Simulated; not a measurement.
Working through a scan of the Hubbard U of EuSe, space group Fm-3m

Computed with the program's Python interface.

The cells in order, each with its output:

```python
import dft
import numpy as np
```

```python
def count_gap(report):
    # lowest empty less highest filled band, counting bands; zero where they overlap
    return max(report.get("gap_by_band_count_ev") or 0.0, 0.0)
```

```python
vectors = np.array([
    [0.0, 3.0955, 3.0955],
    [3.0955, 0.0, 3.0955],
    [3.0955, 3.0955, 0.0],
])
structure = (
    dft.Lattice.of(vectors)
    .atom("Eu", [0.0, 0.0, 0.0])
    .atom("Se", [0.5, 0.5, 0.5])
    .moments(Eu=7)
)
```

```python
structure.resolved().sites[-1]
```

    Site(symbol='Se', position=(0.5, 0.5, 0.5), moment=None, axis=None, held=None, saved=None)

```python
base = (
    structure.calculation()
    .functional("lda")
    .kpoints(9, 9, 9, center="gamma")
    .occupations("Fermi-Dirac", width=0.05)
    .spin("collinear")
    .band_table()
)
rows = []
for u in [2.0, 4.0, 6.0, 8.0]:
    report = base.hubbard("Eu", "f", u_eff=u).run().report
    shell = report["hubbard"]["n_scf"]
    rows.append((u, count_gap(report), sum(shell) / len(shell), max(abs(m) for m in report["site_moments_mub"]), report["n_iterations"]))
lines = [",".join(["U_eff eV", "gap by band count eV", "Eu f occupation (projector)", "largest moment muB", "iterations"])] + [",".join(f"{v:.4f}" if isinstance(v, float) else str(v) for v in row) for row in rows]
print("\n".join(lines))
with open("plus_u.csv", "w") as handle:
    handle.write("\n".join(lines) + "\n")
print("eigenvalues of the first occupation matrix at the last U, by spin:")
for channel in report["hubbard"]["n_eig"][0]:
    print("  ", " ".join(f"{n:.3f}" for n in channel))
```

    DeckWarning: basis.ecutwfc = 420 eV, auto-derived from the records' recommended cutoffs: set by Eu (normal level)
    U_eff eV,gap by band count eV,Eu f occupation (projector),largest moment muB,iterations
    2.0000,0.0000,6.9452,6.8479,14
    4.0000,0.3029,6.9772,6.8742,12
    6.0000,0.7252,6.9884,6.8869,11
    8.0000,0.9741,6.9937,6.8946,11
    eigenvalues of the first occupation matrix at the last U, by spin:
       0.997 0.997 0.997 0.998 0.998 0.998 0.999
       0.000 0.001 0.001 0.001 0.002 0.002 0.002

From U = 2 to 8 eV the largest site moment goes from 6.85 to 6.89 μB.

Reading the output:
- Open f shells: with a Hubbard U, without spin-orbit coupling; the state reached hangs on the start and needn't be the lowest.
- A gap by band count of zero or less means overlapping bands, a metal.
- The structure is a deposited one; some such entries were measured under pressure or heat, so a shift against it needn't be the functional's error alone.
- Gaps and levels are Kohn-Sham values on a finite set of k-points, without spin-orbit coupling.
- Warnings are shown shortened and without file and line.
- Shell occupations and the effect of U depend on the projectors; a run with no .spin step is spin-unpolarised, and each U may end in a state that isn't the lowest.
- Hardware and time: 48 s on 1 thread of Arm Neoverse V2, with other jobs on the host, peak memory 0.53 GiB.
